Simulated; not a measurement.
MnAu:

```
CELL_PARAMETERS angstrom
3.20776 0.00000 0.00000
0.00000 3.20776 0.00000
0.00000 0.00000 3.20776
ATOMIC_POSITIONS crystal
Au 0.00000 0.00000 0.00000
Mn 0.50000 0.50000 0.50000
```

The cell comes from a database or a generator and needn't be the stable form of this composition.

Base run:

| Quantity | Value |
| --- | --- |
| Program | unnamed code |
| Functional | PBE |
| Potentials or basis | built-in PAW |
| Cutoff | 420 eV (not typed: the program's choice for these potentials) |
| k mesh | 7 × 7 × 7 |
| Occupations | fermi-dirac, width 0.05 eV |
| Spin | collinear spin, ferromagnetic start |
| Starting moments | [0.0, 1.0] μB |
| Fixed moment | 1 μB |

Its results: pressure -15.7 GPa; site moments Au -0.06; Mn +1.10 μB.

Problem. The run is repeated on the same cell with these changes: fixed moment from 1 μB to 6 μB; moments at the start from [0.0, 1.0] to [0.0, 6.0]. What comes out?

Solution. Pressure 19.5 GPa; site moments Au +0.61; Mn +4.66 μB.

Caveats: the total moment is fixed, so each spin has its own Fermi level; the thresholds are loose for stress.

Of two timed runs behind this (PBE single point; inputs of 2 atoms), the shorter took 1.7 s of wall time and the longer 2.2 s, on 2 threads of Arm Neoverse V1. The hosts were shared with other jobs. The program was a development build.
